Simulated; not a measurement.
Crystal: Bi2TeSe2 (Skippenite).

```xyz
5
Lattice="2.0915 1.2075 9.7123 -2.0915 1.2075 9.7123 0.0000 -2.4151 9.7123" Properties=species:S:1:pos:R:3 pbc="T T T"
Bi    0.0000    0.0000   17.5387
Bi    0.0000    0.0000   11.5983
Te    0.0000    0.0000    0.0000
Se    0.0000    0.0000   22.9716
Se    0.0000    0.0000    6.1654
```

Base run:

```yaml
Program: an electronic-structure code
Functional: PBEsol
Potentials_or_basis: all-electron LAPW, scalar-relativistic
Cutoff: 192 eV (chosen from the basis error)
Basis_error_allowed: 0.002 eV/atom
k_mesh: 7 × 7 × 7
Occupations: fermi-dirac, width 0.05 eV
Spin: no spin polarisation
```

Its results: band gap on the k mesh 0.43 eV, direct; pressure 1.9 GPa; largest force 1.792 eV/Å.

Task: The run is repeated on the same cell with these changes: functional from PBEsol to PBE. What comes out?

Result: Band gap on the k mesh 0.49 eV, direct; pressure 4.7 GPa; largest force 1.854 eV/Å.

PBE binds less tightly than PBEsol, so the same cell stands under more pressure.

Caveats: spin-orbit coupling is left out, which as a rule narrows the gap of such compounds by several tenths of an eV; forces of over 1 eV/Å show positions far from the minimum, so gaps and moduli don't describe the material at rest.

Wall times with 5 atoms in the input: PBEsol band structure, 41 s; PBE band structure, 46 s. They ran on 4 threads of Intel Xeon at 2.7 GHz. Launch command: `dft run input.yaml --threads 4 --pin off --max-ram 12288MiB --backend cpu --events-out ev --progress --plain --runs-dir out`. This isn't a like-for-like benchmark. The hosts were shared, so the times are rough. The program was a development build.
